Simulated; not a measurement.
# TiO2 (C2/m): further runs, part 3 of 3

The steps go on from the part before.

### 5 Relaxation of cell and atoms, RPBE

input.yaml

```yaml
crystal:
  lattice:
    - [6.1535771931, -1.8834685, 0.0]
    - [6.1535771931, 1.8834685, 0.0]
    - [-1.9283261078, 0.0, 6.3289668713]
  atoms:
    - { symbol: Ti, position: [0.900071, 0.900071, 0.289602] }
    - { symbol: Ti, position: [0.195286, 0.195286, 0.283762] }
    - { symbol: Ti, position: [0.099929, 0.099929, 0.710398] }
    - { symbol: Ti, position: [0.804714, 0.804714, 0.716238] }
    - { symbol: O, position: [0.361931, 0.361931, 0.293397] }
    - { symbol: O, position: [0.2634885, 0.2634885, 0.6525] }
    - { symbol: O, position: [0.8671885, 0.8671885, 0.995291] }
    - { symbol: O, position: [0.7365115, 0.7365115, 0.3475] }
    - { symbol: O, position: [0.9416475, 0.9416475, 0.630021] }
    - { symbol: O, position: [0.1328115, 0.1328115, 0.004709] }
    - { symbol: O, position: [0.638069, 0.638069, 0.706603] }
    - { symbol: O, position: [0.0583525, 0.0583525, 0.369979] }
hamiltonian:
  xc: rpbe
  pseudopotentials: { kind: paw }
kpoints:
  mp_grid: { grid: [8, 8, 4] }
scf:
  occupations: { method: fermi_dirac, width: 0.05 }
output:
  forces: true
  stress: true
  eigenvalues: true
relax:
  f_tol: 0.01
  max_steps: 40
  cell: { stress_tol: 0.05 }
```

Launch:

```bash
dft run input.yaml --threads 4 --pin off --max-ram 11264MiB --backend cpu --events-out ev --progress --plain --runs-dir out
```

Run time: 97 s. Hardware: 4 threads of Arm Neoverse V2, shared host; peak memory 0.9 GiB.

Results (log left out):

| Item | Value |
| --- | --- |
| Free energy | -14586.4571 eV |
| Relaxed volume | 12.46 Å³/atom |
| Relaxed cell | a = 6.454 Å, b = 6.454 Å, c = 6.701 Å, α = 106.19°, β = 106.19°, γ = 34.04° |
| Space group after relaxing (to 0.05 Å) | C2/m (No. 12) |
| Energy gained by relaxing | 2.9 meV/atom |
| Ionic steps | 9 |
| Pressure after relaxing | 0.0 GPa |
| Band gap on the k mesh | 2.73 eV, indirect (least direct gap 2.92 eV) |

The path:
| step | energy change (eV) | largest force (eV/Å) | volume (Å³) |
| --- | --- | --- | --- |
| 1 | 0.0000 | 0.2002 | 146.71 |
| 2 | -0.0199 | 0.1556 | 148.54 |
| 3 | -0.0217 | 0.0724 | 149.35 |
| 4 | -0.0226 | 0.0341 | 149.51 |
| 5 | -0.0239 | 0.0205 | 149.41 |
| 6 | -0.0242 | 0.0092 | 149.35 |
| 7 | -0.0348 | 0.0091 | 149.35 |
| 8 | -0.0345 | 0.0017 | 149.47 |
| 9 | -0.0348 | 0.0016 | 149.47 |

Final structure:
```
Ti O
1.0
     6.17150   -1.88911   -0.00959
     6.17150    1.88911   -0.00959
    -1.94380    0.00000    6.41336
Ti O
4 8
Direct
  0.89950 0.89950 0.28896
  0.19317 0.19317 0.27823
  0.10050 0.10050 0.71104
  0.80683 0.80683 0.72177
  0.36112 0.36112 0.29237
  0.26497 0.26497 0.65796
  0.86796 0.86796 0.99705
  0.73503 0.73503 0.34204
  0.94217 0.94217 0.63088
  0.13204 0.13204 0.00295
  0.63888 0.63888 0.70763
  0.05783 0.05783 0.36912
```

Levels at points of the mesh, in eV from the valence-band top:
| k point | band 46 | band 47 | band 48 | band 49 | band 50 | band 51 |
| --- | --- | --- | --- | --- | --- | --- |
| (0.00, 0.00, 0.00) | -0.71 | -0.34 | -0.18 | 2.73 | 3.08 | 3.29 |
| (0.00, 0.00, -0.50) | -0.65 | -0.54 | -0.40 | 2.84 | 3.09 | 3.30 |
| (0.00, -0.50, 0.00) | -0.46 | -0.21 | -0.13 | 3.11 | 3.18 | 3.57 |
| (0.00, -0.50, -0.50) | -0.51 | -0.08 | -0.01 | 3.16 | 3.18 | 3.44 |
| (-0.50, -0.50, 0.00) | -0.60 | -0.39 | -0.13 | 2.89 | 2.91 | 3.43 |
| (-0.50, -0.50, -0.50) | -0.41 | -0.21 | -0.20 | 2.99 | 3.07 | 3.26 |

Caveat: the plane-wave basis is chosen anew once the cell has moved, so the energies of steps on either side of that aren't comparable; the pressure holds a Pulay correction of +0.5 GPa for the finite cutoff; the PAW data sets come from PBE, with cores solved anew for the run's functional, which leaves a small shift of forces and pressure.

### 6 Overview

```tsv
level	gap on the mesh (eV)	pressure (GPa)	relaxed volume (Å³/atom)
LDA	2.85	0.0	11.51
PBE	2.77	0.0	12.16
PBEsol	2.82	0.0	11.81
RPBE	2.73	0.0	12.46
```

Alike in all rows: task relaxation of cell and atoms; potentials or basis built-in PAW; no spin polarisation; cell relaxed; k mesh 8 × 8 × 4; cutoff (eV) 420; smearing fermi-dirac 0.05 eV.

Caveats: the plane-wave basis is chosen anew once the cell has moved, so the energies of steps on either side of that aren't comparable; the PAW data sets come from PBE, with cores solved anew for the run's functional, which leaves a small shift of forces and pressure (some runs).

Total energies depend on the potentials used, so only differences within one code and one set of settings carry meaning.
